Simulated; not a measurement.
## Choice of functional: ZrRh

```
Zr Rh
1.0
     3.28272    0.00000    0.00000
     0.00000    3.28272    0.00000
     0.00000    0.00000    3.28272
Zr Rh
1 1
Cartesian
  1.6414 1.6414 1.6414
  0.0000 0.0000 0.0000
```

Atom numbers follow the list: Zr1, Rh2.

Structure from Materials Project entry mp-2808 (possibly hypothetical), not relaxed further.

Spin polarisation is left out, and whether a magnetic state lies lower isn't shown here.

One fixed cell is solved with several functionals by frozen-core PAW, scalar-relativistically. A positive pressure means that the functional wants a larger cell.

The PAW files were made with PBE; their cores are remade for each functional.

Numerical set-up: a Γ-centred 12×12×12 k mesh, Fermi–Dirac smearing of 0.05 eV, cutoff 500 eV, no spin polarisation; the PAW files were made with PBE, and the program remakes their frozen cores for this functional.

Cutoffs: r²SCAN 500 eV, LDA 420 eV, PBEsol 420 eV, PBE 420 eV.

(1) Order the settings by the pressure that they give at this fixed cell, lowest first.
A. PBEsol
B. LDA
C. r²SCAN
D. PBE

Results:

(1) B (-8.69 GPa), A (-4.62 GPa), C (-0.47 GPa), D (1.73 GPa).

Time and hardware: 4 timed runs behind this (inputs of 2 atoms) took 3 to 12 s of wall time each, on one thread (processor not recorded). The program was a development build.
